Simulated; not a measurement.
Does this entry for Al2S3O12 lie near equilibrium?

The cell is a computed structure from the Materials Project (it need not be an observed phase), taken as it stands.

Space group R-3c:H (No. 167); a = 8.2711, c = 21.4744 Å, γ = 120.00°.

| site | Wyckoff | site symmetry | x | y | z |
| --- | --- | --- | --- | --- | --- |
| Al | 12c | 3. | 0.0000 | 0.0000 | 0.8543 |
| S | 18e | .2 | 0.9559 | 0.3333 | 0.0833 |
| O11 | 36f | 1 | 0.2064 | 0.0356 | 0.8057 |
| O23 | 36f | 1 | 0.0257 | 0.8326 | 0.9077 |

One atom of each set is listed; the run and its k-mesh use a cell of 34 atoms with edges of 8.60, 8.60, 8.60 Å.

All values are calculated (DFT, PBE, plane waves and PAW, scalar-relativistic, 420 eV cutoff, Γ-centred 4×4×4 k-points, Fermi–Dirac smearing 0.02 eV), not measured.

Problem. Do the atoms and the cell lie near the calculated equilibrium?

Solution. Nearly. The largest force is 0.42 eV/Å, on atom 24 (O: 1 S at 1.47 Å, 1 Al at 1.89 Å, angle 150°), and the pressure is 1.9 GPa. Relaxing the atoms is still advisable, since electric field gradients respond to shifts of a few hundredths of an ångström.

The run behind this (34 atoms in its input) needed 86 s of wall time on one thread of Intel Xeon Platinum 8259CL (Skylake/Cascade Lake). Launch command: `dft run input.yaml --threads 1 --pin off --max-ram 2560MiB --backend cpu --events-out ev --progress --plain --runs-dir out`. The host was shared with other jobs. The program was a development build.
